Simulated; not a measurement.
# ZrO2: C on a O site, part 2 of 4

Aim: put C on a O site into a supercell of ZrO2, relax it, and see where its spin, its levels and any extra charge sit.

DFT PBE, scalar-relativistic, plane waves, PAW.

**3. Relaxing the defect cell**


input.yaml

```yaml
crystal:
  lattice:
    - [4.300938, -5.2023, 5.255159]
    - [-4.300938, -5.2023, -5.255159]
    - [5.996462, 5.2023, -5.255159]
  atoms:
    - { symbol: Zr, position: [0.1204755728, 0.8831943945, 0.0373200959], spin: 0.5 }
    - { symbol: Zr, position: [0.11825, 0.37565, 0.5336] }
    - { symbol: Zr, position: [0.61825, 0.37565, 0.0336] }
    - { symbol: Zr, position: [0.61825, 0.87565, 0.5336] }
    - { symbol: Zr, position: [0.59205, 0.58465, 0.7164] }
    - { symbol: Zr, position: [0.5938996043, 0.0932642438, 0.2198348577], spin: 0.5 }
    - { symbol: Zr, position: [0.09205, 0.08465, 0.7164] }
    - { symbol: Zr, position: [0.09205, 0.58465, 0.2164] }
    - { symbol: Zr, position: [0.38175, 0.12435, 0.4664] }
    - { symbol: Zr, position: [0.3878594743, 0.6150768079, 0.9642318617], spin: 0.5 }
    - { symbol: Zr, position: [0.88175, 0.62435, 0.4664] }
    - { symbol: Zr, position: [0.88175, 0.12435, 0.9664] }
    - { symbol: Zr, position: [0.90795, 0.41535, 0.7836] }
    - { symbol: Zr, position: [0.90795, 0.91535, 0.2836] }
    - { symbol: Zr, position: [0.4107513604, 0.91386677, 0.7851280156], spin: 0.5 }
    - { symbol: Zr, position: [0.40795, 0.41535, 0.2836] }
    - { symbol: C, position: [0.344795833, 0.8794043229, 0.9838822346], spin: 0.5 }
    - { symbol: O, position: [0.34655, 0.38245, 0.4849] }
    - { symbol: O, position: [0.84655, 0.38245, 0.9849] }
    - { symbol: O, position: [0.84655, 0.88245, 0.4849] }
    - { symbol: O, position: [0.14755, 0.86165, 0.2651] }
    - { symbol: O, position: [0.14755, 0.36165, 0.7651] }
    - { symbol: O, position: [0.64755, 0.36165, 0.2651] }
    - { symbol: O, position: [0.64755, 0.86165, 0.7651] }
    - { symbol: O, position: [0.15345, 0.11755, 0.5151] }
    - { symbol: O, position: [0.151360429, 0.6163077336, 0.0150614143] }
    - { symbol: O, position: [0.65345, 0.61755, 0.5151] }
    - { symbol: O, position: [0.6585895081, 0.1175154773, 0.0197539439] }
    - { symbol: O, position: [0.3563004448, 0.1347043854, 0.2339099679] }
    - { symbol: O, position: [0.3464413891, 0.641388871, 0.7317261705] }
    - { symbol: O, position: [0.85245, 0.63835, 0.2349] }
    - { symbol: O, position: [0.85245, 0.13835, 0.7349] }
    - { symbol: O, position: [0.86895, 0.6611, 0.86155] }
    - { symbol: O, position: [0.86895, 0.1611, 0.36155] }
    - { symbol: O, position: [0.3710782285, 0.1559772153, 0.8598069544] }
    - { symbol: O, position: [0.36895, 0.6611, 0.36155] }
    - { symbol: O, position: [0.54955, 0.5074, 0.88845] }
    - { symbol: O, position: [0.54955, 0.0074, 0.38845] }
    - { symbol: O, position: [0.0467524406, 0.0078368833, 0.8898769246] }
    - { symbol: O, position: [0.04955, 0.5074, 0.38845] }
    - { symbol: O, position: [0.63105, 0.3389, 0.63845] }
    - { symbol: O, position: [0.6320497218, 0.8434542148, 0.1468817075] }
    - { symbol: O, position: [0.1334670043, 0.8374831631, 0.6417255852] }
    - { symbol: O, position: [0.13105, 0.3389, 0.13845] }
    - { symbol: O, position: [0.95045, 0.4926, 0.61155] }
    - { symbol: O, position: [0.95045, 0.9926, 0.11155] }
    - { symbol: O, position: [0.45045, 0.9926, 0.61155] }
    - { symbol: O, position: [0.45045, 0.4926, 0.11155] }
magnetization:
  spin_polarized: true
basis:
  ecutwfc: 420
  fft_grid_basis: typed
kpoints:
  mp_grid: { grid: [2, 2, 2] }
hamiltonian:
  xc: pbe
  pseudopotentials: { kind: paw }
scf:
  occupations: { method: gaussian, width: 0.05 }
output:
  forces: true
  stress: false
  eigenvalues: false
  bader: false
  write_density: false
  volumetric_format: npy
  populations: true
relax:
  adjacent_minimum: "off"
  max_steps: 25
  f_tol: 0.05
```

Started as:

```bash
dft run input.yaml --threads 4 --pin off --max-ram 10240MiB --backend cpu --events-out ev --progress --plain --runs-dir out
```

Standard output:

```text
settings of this run that can trade accuracy for cost: output.eigenvalues: false. Do not mix this run's numbers with those of runs without the same settings; the input reference describes each key
Warning: RAYON_NUM_THREADS=4 ignored (pool sized by the plan → 4); use --threads N
Engine: dft, x86_64-unknown-linux-gnu
Pseudopotentials: kind: paw
Pseudopotential: Zr, paw, valence charge 12, recommended cutoff 420 eV (normal), Zr.paw
Pseudopotential: C, paw, valence charge 4, recommended cutoff 420 eV (normal), C.paw
Pseudopotential: O, paw, valence charge 6, recommended cutoff 420 eV (normal), O.paw
Functional definition: PBE
  parameter kappa = 0.804
  parameter beta = 0.06672455060314922
  exchange = pbe_x(kappa = kappa, mu = beta*pi^2/3)
  correlation = pbe_c(beta = beta)
Crystal: 48 atoms, lattice volume = 563.039 Å³
Basis set: ecut = 420 eV, 11017 PW (Γ), exchange–correlation on 120×120×128 points (8 copies of the dense FFT grid, shifted against one another)
Bands: 241, of which v1, the nominal top of the filled ones, is band 191 counted from 1 (190 counted from 0)
Symmetry: 1 space group operations
Space group: P1 (ITA 1), of the structure as read, at distance tolerance 8.3e-5 Å
Magnetic group: BNS 1.1 (UNI 1), of the structure as read, at distance tolerance 8.3e-5 Å
k-points: 8
Non-local potential: Zr, projectors of the file, l = 0: 3, l = 1: 2, l = 2: 2, l = 3: 2
Non-local potential: C, projectors of the file, l = 0: 2, l = 1: 2, l = 2: 1
Non-local potential: O, projectors of the file, l = 0: 2, l = 1: 2, l = 2: 1
PAW form: soft (Blöchl's): semilocal exchange-correlation on the pseudo side does not see the compensation charge
PAW one-centre angular grid: Zr, 590 points (default); XC on 64 Gauss nodes
PAW one-centre angular grid: C, 110 points (default); XC on 64 Gauss nodes
PAW one-centre angular grid: O, 110 points (default); XC on 64 Gauss nodes
Initial density: superposition of atomic densities (chi_scale 0.1, normalization cell, long waves kept (reshape's long-wave potential 0.16 eV rms))
Starting moments: Σ|m| = 2.5 μB on 5 of 48 sites
Initial wavefunctions: pseudopotential atomic-orbital guess
Functional: x = pbe(κ = 0.804, μ = 0.2195149727645171), c = pbe(β = 0.06672455060314922)
SCF iter   1: F=—  HF=-84859.364203 eV  |F-HF|=—  |Δ(HF+E_count)|=         —  Δρ=3.07e-2 (↑3.07e-2 ↓2.93e-2)  dr2=2.23e1  dr2_m=3.60e-1  M=1.995 μB ∫|m|=2.118 μB  β_m=0.30  ethr=3.10e-3  ⟨swp⟩=4.4  Hψ=14308  notcnv=0  defer=220
Mixer restart at iter 1: flushing history
preconditioner: auto → Resta (q_TF=auto, 2.557 Å⁻¹)  ε∞=4.0  [insulator: Δε(μ)=0.140 eV  Ē_g=16.786 eV  σ=0.050 eV  W_gap=0.95  n_scr=160 (ndim 8)  ℏωp=29.3 eV  f_vac=0.000  D(μ)=1.62/eV (n_scr^D=0)  ε∞_Penn≈4.0]
spin=Collinear: Resta preconditioning applied to the charge; magnetization (m = ρ↑ − ρ↓) channel mixes plain (no charge-response kernel on spin).
SCF iter   2: F=—  HF=-84859.666111 eV  |F-HF|=—  |Δ(HF+E_count)|=   3.02e-1  Δρ=2.20e-2 (↑2.20e-2 ↓2.11e-2)  dr2=1.10e1  dr2_m=2.11e-1  M=2.000 μB ∫|m|=2.091 μB  β_m=0.60  ethr=3.10e-3  ⟨swp⟩=2.0  Hψ=6118  notcnv=0  defer=666
SCF iter   3: F=—  HF=-84860.501089 eV  |F-HF|=—  |Δ(HF+E_count)|=   8.35e-1  Δρ=7.44e-3 (↑7.44e-3 ↓7.25e-3)  dr2=1.41e0  dr2_m=9.63e-3  M=2.000 μB ∫|m|=2.047 μB  β_m=0.57  ethr=2.89e-3  ⟨swp⟩=2.5  Hψ=5536  notcnv=0  defer=666
SCF iter   4: F=—  HF=-84860.393282 eV  |F-HF|=—  |Δ(HF+E_count)|=   1.08e-1  Δρ=2.74e-3 (↑2.70e-3 ↓2.74e-3)  dr2=1.72e-1  dr2_m=9.20e-4  M=2.000 μB ∫|m|=2.061 μB  β_m=0.79  ethr=3.69e-4  ⟨swp⟩=2.2  Hψ=6329  notcnv=0  defer=681
SCF iter   5: F=—  HF=-84860.509237 eV  |F-HF|=—  |Δ(HF+E_count)|=         —  Δρ=1.68e-3 (↑1.68e-3 ↓1.41e-3)  dr2=5.18e-2  dr2_m=9.13e-4  M=2.000 μB ∫|m|=2.075 μB  β_m=0.79  ethr=4.50e-5  ⟨swp⟩=2.5  Hψ=5626  notcnv=0  defer=681
Mixer restart at iter 5: flushing history
SCF iter   6: F=—  HF=-84860.527920 eV  |F-HF|=—  |Δ(HF+E_count)|=   1.87e-2  Δρ=1.18e-3 (↑1.18e-3 ↓1.18e-3)  dr2=2.75e-2  dr2_m=1.73e-5  M=2.000 μB ∫|m|=2.077 μB  β_m=0.66  ethr=1.36e-5  ⟨swp⟩=2.0  Hψ=6481  notcnv=0  defer=680
SCF iter   7: F=—  HF=-84860.523915 eV  |F-HF|=—  |Δ(HF+E_count)|=   4.00e-3  Δρ=3.17e-4 (↑2.87e-4 ↓3.17e-4)  dr2=2.37e-3  dr2_m=1.78e-5  M=2.000 μB ∫|m|=2.077 μB  β_m=0.68  ethr=7.21e-6  ⟨swp⟩=2.0  Hψ=5811  notcnv=0  defer=680
SCF iter   8: F=—  HF=-84860.524806 eV  |F-HF|=—  |Δ(HF+E_count)|=   8.91e-4  Δρ=1.33e-4 (↑1.16e-4 ↓1.33e-4)  dr2=4.61e-4  dr2_m=7.51e-6  M=2.000 μB ∫|m|=2.077 μB  β_m=0.83  ethr=6.20e-7  ⟨swp⟩=2.0  Hψ=5592  notcnv=0  defer=680
SCF iter   9: F=—  HF=-84860.525302 eV  |F-HF|=—  |Δ(HF+E_count)|=   4.96e-4  Δρ=9.99e-5 (↑8.43e-5 ↓9.99e-5)  dr2=1.49e-4  dr2_m=4.46e-6  M=2.000 μB ∫|m|=2.078 μB  β_m=0.70  ethr=1.21e-7  ⟨swp⟩=2.0  Hψ=5869  notcnv=0  defer=680
SCF iter  10: F=-84860.525322 eV  HF=-84860.525323 eV  |F-HF|=1.34e-6  |Δ(HF+E_count)|=   2.07e-5  Δρ=3.14e-5 (↑1.77e-5 ↓3.14e-5)  dr2=7.31e-6  dr2_m=1.27e-6  M=2.000 μB ∫|m|=2.078 μB  ethr=1.64e-8  ⟨swp⟩=1.9  Hψ=9951  notcnv=0
SCF 1 converged in 10 iterations: F = -84860.525322 eV  dr2 = 7.31e-6
relax step   1: F+E_penalty+E_count = -84860.52532164 eV  Δ(F+E_penalty+E_count) = +0.000e0 eV  max|allowed force component| = 1.640e0 eV/Å  Δτ_max = 0.0000 Å  (10 SCF iters, dr2 threshold 6.25e-5 eV, accepted)
[... 13 lines left out ...]
relax step   2: F+E_penalty+E_count = -84860.88967315 eV  Δ(F+E_penalty+E_count) = -3.644e-1 eV  max|allowed force component| = 5.552e-1 eV/Å  Δτ_max = 0.1173 Å  (6 SCF iters, dr2 threshold 1.00e-4 eV, accepted)
[... 39 lines left out ...]
relax step   5: F+E_penalty+E_count = -84861.04415925 eV  Δ(F+E_penalty+E_count) = -8.886e-3 eV  max|allowed force component| = 1.288e-1 eV/Å  Δτ_max = 0.0345 Å  (9 SCF iters, accepted)
[... 42 lines left out ...]
relax step   9: F+E_penalty+E_count = -84861.05198881 eV  Δ(F+E_penalty+E_count) = -8.373e-7 eV  max|allowed force component| = 1.449e-2 eV/Å  Δτ_max = 0.0000 Å  (4 SCF iters, accepted)
SCF converged after 4 iterations
Magnetization: 2.0000 μB (192.0000 up, 190.0000 down)
Absolute magnetization: 2.0831 μB (∫|ρ↑−ρ↓|, with the PAW one-centre terms)
Spin contamination: 0.0072 ħ² per cell (⟨S²⟩ above its minimum at these occupations)
Per-site moments (μB) at R_I (Å): [(0.023209864867352204, 0.8424472368593389), (0.0007506930576946722, 0.8469060256287535), (0.0004515254241325421, 0.8436464444976041), (8.493893681772388e-5, 0.8464722523098793), (0.0010705827076617563, 0.8468687264174662), (0.038539488374730764, 0.83621035786058), (0.0021800890678566978, 0.8449246307066705), (0.0012793448402727936, 0.8420691704283749), (0.0006074845351558797, 0.8390385271392363), (0.03630831706232069, 0.8433171310392648), (0.000578561720913787, 0.8443335462305078), (0.00188934885406983, 0.8451907928439977), (0.00017678798461633047, 0.8452561537499025), (0.0034828326969383117, 0.8454395851745441), (-0.002487697057378029, 0.8483871989066668), (0.0009977423323248224, 0.845837266516879), (0.9554590389517114, 0.9177509321189505), (0.0026237575723083734, 0.8848403138991237), (0.003439012949529088, 0.885088594927973), (0.0015945877122169685, 0.8825474795667018), (0.00534292613745718, 0.8838742943529986), (0.0013640885568469185, 0.8899777597662331), (0.0018174167887451726, 0.8798037927048937), (0.002155156938117031, 0.8874315732613773), (0.005537979944373673, 0.8868946929282211), (0.05241211367466848, 0.8921487184461493), (0.0004274310536917333, 0.8856060048436711), (0.03487872046749158, 0.8812995745069845), (0.024609734490426784, 0.8787002065732828), (0.0307573862184943, 0.8865254935114825), (0.0018829826261114809, 0.8875846043784974), (0.002574552240323741, 0.8870839458110388), (0.0023351569107842142, 0.8424472368593389), (0.026542806020268477, 0.8469060256287535), (0.030994073676245595, 0.8436464444976041), (0.00021778871421973949, 0.8476863761232882), (0.00799208554542156, 0.8492947264883133), (0.0021072995411059846, 0.83621035786058), (0.02740293045978057, 0.8459212644588471), (0.0012456754300964933, 0.8420691704283749), (0.0005985458767812302, 0.8468847486356978), (0.07271335948116907, 0.8470171258474084), (0.020111540183427153, 0.8443335462305078), (0.0015983933772074996, 0.8451907928439977), (0.002703710024429212, 0.8452561537499025), (0.015517589543884632, 0.8454395851745441), (0.000259381709982708, 0.8390385271392363), (0.010271021161818378, 0.8433171310392648)]
Free energy (F): -84861.051989 eV
Harris-Foulkes:  -84861.051989 eV  (|F-HF|=1.66e-8)
Internal energy: -84861.051989 eV  (E = F + TS)
E sigma→0 (E₀):  -84861.051989 eV
Fermi energy:    11.775492 eV
--- Per-component energies (eV) ---
  E_band       = -1435.311406
  E_kinetic    = 10921.318839
  E_local      = -20136.072730  (includes V_loc(G=0)·N_el)
  E_nonlocal   = 2725.326886
  E_hartree    = 6757.219700
  E_xc         = -4963.701018
  E_vxc        = -6087.466375  (∫ρ·V_xc dr)
  E_paw        = -52244.950219  (= ΣΔE_a)
  E_vpaw       = -2372.933423  (= ΣTr[D̂ρ^β])
  E_aug_tail   = 0.077257  (compensation charges beyond the density's cutoff)
  E_ewald      = -27920.270705
  E_smearing   = -0.000000  (= −TS)
  E_closure    = -0.000000  (closes the sum)
  Σ components = -84861.051989   (vs F -84861.051989, Δ=0.00e0)
--- Forces (eV/Å), atoms counted from 1 ---
  atom   1  Zr     0.00677320    -0.00328511     0.00513737
  atom   2  Zr    -0.00302219     0.00188112     0.00112256
  atom   3  Zr     0.00168166    -0.00726512    -0.00448222
  atom   4  Zr    -0.00327923    -0.00060198    -0.00205399
  atom   5  Zr     0.00332745    -0.00223063     0.00574748
  atom   6  Zr     0.00109335     0.00592450     0.00751330
  atom   7  Zr     0.00172692     0.00337516    -0.00380494
  atom   8  Zr    -0.00137612    -0.00083850     0.00079380
  atom   9  Zr    -0.00084418     0.00368178     0.00602589
  atom  10  Zr    -0.00080128    -0.00519723    -0.00412890
  atom  11  Zr    -0.00080278    -0.00123500     0.00280480
  atom  12  Zr    -0.00120652    -0.00694136     0.00341005
  atom  13  Zr    -0.00087577    -0.00063968     0.00173247
  atom  14  Zr     0.00227078     0.00288835     0.00167488
  atom  15  Zr    -0.00408505    -0.00475807     0.00537546
  atom  16  Zr    -0.00171372     0.00029128    -0.00033243
  atom  17  C     -0.00375219     0.01358950    -0.01448927
  atom  18  O     -0.00169989    -0.00053859    -0.00294300
  atom  19  O      0.00069945     0.00242873    -0.00062050
  atom  20  O     -0.00136928    -0.00239358     0.00097697
  atom  21  O      0.00051623     0.00249654    -0.00058947
  atom  22  O      0.00140763     0.00178615     0.00073616
  atom  23  O     -0.00139140    -0.00242492     0.00024813
  atom  24  O     -0.00235125     0.00016689    -0.00187884
  atom  25  O      0.00086679    -0.00219320    -0.00302756
  atom  26  O     -0.00272433    -0.00289183     0.00096943
  atom  27  O      0.00342692    -0.00014069     0.00148404
  atom  28  O      0.00281914     0.00668851     0.00048703
  atom  29  O     -0.00379499    -0.00155485     0.00425274
  atom  30  O     -0.00093630     0.00208430    -0.00469204
  atom  31  O     -0.00203010    -0.00267455    -0.00453110
  atom  32  O      0.00038753    -0.00202488    -0.00209995
  atom  33  O     -0.00021316     0.00355602    -0.00244408
  atom  34  O     -0.00234467    -0.00266621    -0.00011206
  atom  35  O     -0.00205498     0.00182392     0.00203410
  atom  36  O     -0.00206457     0.00259236    -0.00001195
  atom  37  O      0.00101802     0.00136693     0.00136120
  atom  38  O      0.00246926    -0.00000547    -0.00401967
  atom  39  O      0.00113323    -0.00634934     0.00318413
  atom  40  O      0.00285565     0.00169582     0.00096051
  atom  41  O     -0.00045287    -0.00156892    -0.00419238
  atom  42  O      0.00713724     0.00025684     0.00184150
  atom  43  O      0.00041446    -0.00282969     0.00333498
  atom  44  O      0.00044487     0.00096266    -0.00355472
  atom  45  O      0.00295649     0.00235536     0.00119002
  atom  46  O      0.00066269     0.00147811    -0.00171828
  atom  47  O      0.00229633     0.00130041     0.00248367
  atom  48  O     -0.00317299    -0.00144000    -0.00115883
  max |Σ_I F_I| component: 2.55e-5 eV/Å
--- Relaxed structure (9 steps of the walk, 9 accepted, 0 SCFs on fresh bases) ---
  F+E_penalty+E_count = -84861.05198881 eV   max|allowed force component| = 1.449e-2 eV/Å
  atoms:
    - { symbol: Zr, position: [0.11145092106384188, 0.8738840784270148, 0.04050152596339085] }
    - { symbol: Zr, position: [0.11811770127617326, 0.37357476591815836, 0.5343493909973526] }
    - { symbol: Zr, position: [0.618205155629276, 0.37143124155290397, 0.033267886242791145] }
    - { symbol: Zr, position: [0.6190637221041151, 0.8759828306077564, 0.5333950109500498] }
    - { symbol: Zr, position: [0.5915030579740866, 0.582956950929105, 0.7160493937413055] }
    - { symbol: Zr, position: [0.5919395828077253, 0.08794553555120416, 0.2218308848867181] }
    - { symbol: Zr, position: [0.09328974658661285, 0.08220897961075574, 0.7186912222629616] }
    - { symbol: Zr, position: [0.09081625911879189, 0.5831989991910919, 0.21788708191343314] }
    - { symbol: Zr, position: [0.38277663338037204, 0.1276215237740821, 0.46755384079772055] }
    - { symbol: Zr, position: [0.38233155765106197, 0.6193143959663582, 0.9651060759234873] }
    - { symbol: Zr, position: [0.8830814493457289, 0.6252444295105196, 0.46667356972741914] }
    - { symbol: Zr, position: [0.8836228160891858, 0.1272300709758424, 0.9670489585966353] }
    - { symbol: Zr, position: [0.9098860749121899, 0.4161981392020617, 0.7834800397181947] }
    - { symbol: Zr, position: [0.9069281213082557, 0.9161753291796245, 0.2858840085843462] }
    - { symbol: Zr, position: [0.4128550115867846, 0.9112840533065083, 0.7768927712920857] }
    - { symbol: Zr, position: [0.40998809343078096, 0.4169912523371522, 0.28526002160711295] }
    - { symbol: C, position: [0.3370836993398504, 0.8844361422120368, 0.9738542515347911] }
    - { symbol: O, position: [0.3451144106380366, 0.3816466710803524, 0.48466505000392923] }
    - { symbol: O, position: [0.8461035426654874, 0.38142296609227394, 0.9844874769317898] }
    - { symbol: O, position: [0.8458164504666051, 0.8813063457650402, 0.4850246712434785] }
    - { symbol: O, position: [0.14600215138702233, 0.8610403481868922, 0.2702593610158771] }
    - { symbol: O, position: [0.14736177392389063, 0.35927229372801917, 0.7659044074610148] }
    - { symbol: O, position: [0.6477869328455077, 0.3617107201985775, 0.2665699510916477] }
    - { symbol: O, position: [0.6497078318983007, 0.8602480393335197, 0.7648618389335238] }
    - { symbol: O, position: [0.15429289752580333, 0.11926744995100727, 0.5158796861830575] }
    - { symbol: O, position: [0.15501188381851624, 0.6180891992299709, 0.016013238605223967] }
    - { symbol: O, position: [0.6556771235280289, 0.6187794596292981, 0.515696847411507] }
    - { symbol: O, position: [0.656994016354639, 0.11893375691998276, 0.015730635854611236] }
    - { symbol: O, position: [0.35343536909354484, 0.14276666313609768, 0.23772866944916582] }
    - { symbol: O, position: [0.35448096752453084, 0.6352365442809107, 0.7321477400477874] }
    - { symbol: O, position: [0.8512478801000332, 0.6384499773246455, 0.23375699367539018] }
    - { symbol: O, position: [0.8548623547845512, 0.13959497952980549, 0.7352546038574325] }
    - { symbol: O, position: [0.8654124301574307, 0.6592692210209601, 0.8669994997557996] }
    - { symbol: O, position: [0.8660857254247469, 0.16032382415651145, 0.36976712667692385] }
    - { symbol: O, position: [0.3683057143958706, 0.159602736761667, 0.8634297790158323] }
    - { symbol: O, position: [0.367151279873722, 0.6623047067932197, 0.36785766352372784] }
    - { symbol: O, position: [0.546413191428081, 0.4989984914343884, 0.8843403028360064] }
    - { symbol: O, position: [0.5462086474925618, 0.0024461738063071142, 0.3855997594986465] }
    - { symbol: O, position: [0.04697087590782678, 0.001464673595917343, 0.887264301445466] }
    - { symbol: O, position: [0.04328600345175007, 0.49782285085174305, 0.3826517364196108] }
    - { symbol: O, position: [0.6348254462553464, 0.34061093976654166, 0.6327776077824331] }
    - { symbol: O, position: [0.6285258210933612, 0.8396692197544416, 0.13207784395416108] }
    - { symbol: O, position: [0.1345894720365985, 0.8380097031360829, 0.6291877352270634] }
    - { symbol: O, position: [0.13407808433162005, 0.3400847307075308, 0.13534363455101286] }
    - { symbol: O, position: [0.9565987701056765, 0.4997529422215785, 0.6166385372196506] }
    - { symbol: O, position: [0.9529328331319115, 1.00268234659795, 0.12025970362616406] }
    - { symbol: O, position: [0.46223205571620546, 1.0062680904655128, 0.616180594299341] }
    - { symbol: O, position: [0.45441947003796057, 0.4961696991910784, 0.11525680146292833] }
--- Löwdin populations: 48 sites ---
  site symbol       q [e]    m [muB]
     0     Zr     10.6641     0.0564
     1     Zr     10.5641     0.0012
     2     Zr     10.5657     0.0011
     3     Zr     10.5684     0.0002
     4     Zr     10.5693     0.0021
     5     Zr     10.6355     0.0831
     6     Zr     10.5590     0.0039
     7     Zr     10.5670     0.0031
     8     Zr     10.5711     0.0013
     9     Zr     10.6169     0.0818
    10     Zr     10.5659     0.0015
    11     Zr     10.5682     0.0034
    12     Zr     10.5606    -0.0002
    13     Zr     10.5632     0.0065
    14     Zr     10.6399    -0.0019
    15     Zr     10.5651     0.0019
    16      C      4.5596     1.3046
    17      O      6.6880     0.0026
    18      O      6.6879     0.0033
    19      O      6.6890     0.0017
    20      O      6.6853     0.0072
    21      O      6.6899     0.0018
    22      O      6.6873     0.0023
    23      O      6.6879     0.0026
    24      O      6.6886     0.0063
    25      O      6.6785     0.0549
    26      O      6.6923     0.0005
    27      O      6.6815     0.0371
    28      O      6.6738     0.0265
    29      O      6.6751     0.0322
    30      O      6.6948     0.0019
    31      O      6.6920     0.0029
    32      O      6.6393     0.0029
    33      O      6.6322     0.0338
    34      O      6.6319     0.0337
    35      O      6.6491     0.0003
    36      O      6.6429     0.0102
    37      O      6.6311     0.0032
    38      O      6.6418     0.0284
    39      O      6.6429     0.0015
    40      O      6.6414     0.0007
    41      O      6.6323     0.0780
    42      O      6.6398     0.0226
    43      O      6.6419     0.0017
    44      O      6.6426     0.0026
    45      O      6.6386     0.0196
    46      O      6.6423    -0.0001
    47      O      6.6384     0.0136
  spilling = 0.004126 (of n_electrons = 382.000000)
settings of this run that can trade accuracy for cost: output.eigenvalues: false. Do not mix this run's numbers with those of runs without the same settings; the input reference describes each key
```

Wall time 9.3 min (4 threads of AMD EPYC 7R43 (Zen 3), shared host); peak memory 3.8 GiB.

| step | energy from step 1 (eV) | largest force component (eV/Å) |
| --- | --- | --- |
| 1 | 0.000 | 1.640 |
| 2 | -0.364 | 0.555 |
| 3 | -0.414 | 0.837 |
| 4 | -0.510 | 0.158 |
| 5 | -0.519 | 0.129 |
| 6 | -0.525 | 0.118 |
| 7 | -0.525 | 0.082 |
| 8 | -0.527 | 0.015 |
| 9 | -0.527 | 0.014 |

[end of part 2 of 4]
